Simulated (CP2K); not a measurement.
Runs of CP2K 2026.2 on TaC. Symmetry: Fm-3m, No. 225, cubic system. The conventional cell has a = 4.446 Å, b = 4.446 Å, c = 4.446 Å, α = 90.00°, β = 90.00°, γ = 90.00°. Ta (site symmetry m-3m) is surrounded by 6 C at 2.22 Å. Around C (site symmetry m-3m) lie 6 Ta at 2.22 Å. 

```csv
task,level,cell,smearing,EPS_DEFAULT,NGRIDS,gap on the mesh (eV),pressure (GPa),V0 of scaled cells (Å³/atom),B0 (GPa)
single point,PBE,"atoms moved at random, drawn with an rms of 0.05 Å",fermi-dirac 0.05 eV,1.0E-10,4,none,3.8,-,-
equation of state,PBEsol,as given,fermi-dirac 0.0259 eV,1.0E-9,4,-,-,10.89,345
equation of state,PBE,as given,fermi-dirac 0.05 eV,1.0E-10,5,-,-,(a),327
single point,PBE,as given,fermi-dirac 0.05 eV,1.0E-10,4,none,(b),-,-
```

Alike in all rows: potentials or basis POTENTIAL_UZH Ta GTH-PBE-q13, C GTH-PBE-q4; TZVP-MOLOPT-PBE-GTH basis; no spin polarisation; k mesh 10 × 10 × 10.

**Question.** Estimate the missing entries.

**Answer.** (a) 11.09; (b) 3.1.

Caveats: the basis of atomic orbitals isn't converged, which shifts pressures, moduli and gaps; the potentials were made for another functional, which shifts forces and pressure (some runs).

A k mesh can miss the band edges, and the runs leave out spin-orbit coupling on Ta.

A gap of «none» marks a metal or a gap under the smearing width.

Wall times with 2 atoms in the input: PBE single point (2 runs), 1.8 to 2.9 min each on one thread; PBEsol equation of state, 12 min on 2 threads; PBE equation of state, 15 min on one thread. They ran on Arm Neoverse V1. The times give a sense of scale, and aren't a controlled comparison. The hosts were shared, so the times are rough.
